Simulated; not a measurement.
# Rb3Bi: what symmetry allows forces and stress to be

```yaml
crystal:
  lattice:
    - [0.00000, 4.50836, 4.50836]
    - [4.50836, 0.00000, 4.50836]
    - [4.50836, 4.50836, 0.00000]
  atoms:
    - { symbol: Rb, position: [0.75000, 0.75000, 0.75000] }
    - { symbol: Rb, position: [0.50000, 0.50000, 0.50000] }
    - { symbol: Rb, position: [0.24002, 0.25998, 0.25998] }
    - { symbol: Bi, position: [0.00000, 0.00000, 0.00000] }
```

Level of theory: DFT PBE, scalar-relativistic, plane waves, PAW.

Cutoff 420 eV; k points 8×8×8 on the computed 4-atom cell (Γ-centred); Gaussian smearing, width 0.10 eV; no spin polarisation.

This distorted cell has space group Imm2, with 4 operations.

**Question.** Without a calculation: in which directions can each atom feel a force?

**Answer.** A force must be left unchanged by every operation that keeps its atom in place, so it lies in the space that those operations leave fixed. Atoms that the group maps onto each other feel forces of one size.
| atom | site symmetry | operations at the site | equivalent to atom | allowed force (Cartesian) |
| --- | --- | --- | --- | --- |
| Rb1 | mm2 | 4 | 1 | along (1.00, 0.00, 0.00) |
| Rb2 | mm2 | 4 | 2 | along (1.00, 0.00, 0.00) |
| Rb3 | mm2 | 4 | 3 | along (1.00, 0.00, 0.00) |
| Bi4 | mm2 | 4 | 4 | along (1.00, 0.00, 0.00) |

That leaves 4 independent force components of 12, tied by 1 condition that the forces sum to zero, so 3 remain. A relaxation in this cell that keeps the symmetry moves the atoms in these directions alone.

**Question.** And the stress tensor?

**Answer.** It must be invariant under the point group, which leaves 3 independent components: xz, xy vanish; yy = zz.

**Question.** Do the computed values obey this?

**Answer.** Yes. Forces (eV/Å):
```
Rb1  0.027  0.000  0.000
Rb2  0.037  0.000  0.000
Rb3 -0.119  0.000  0.000
Bi4  0.056  0.000  0.000
```

Stress (GPa, compression positive, xx yy zz yz xz xy): 0.45 0.46 0.46 0.05 0.00 0.00. The program imposes the same operations on density, forces and stress, so this confirms the analysis and is no independent test of the calculation.

Spin–orbit coupling is left out, which can shift energies with elements as heavy as these.

Timing: the PBE single point behind this (4 atoms in its input) needed 42 s of wall time on one thread (processor not recorded). The program was a development build.
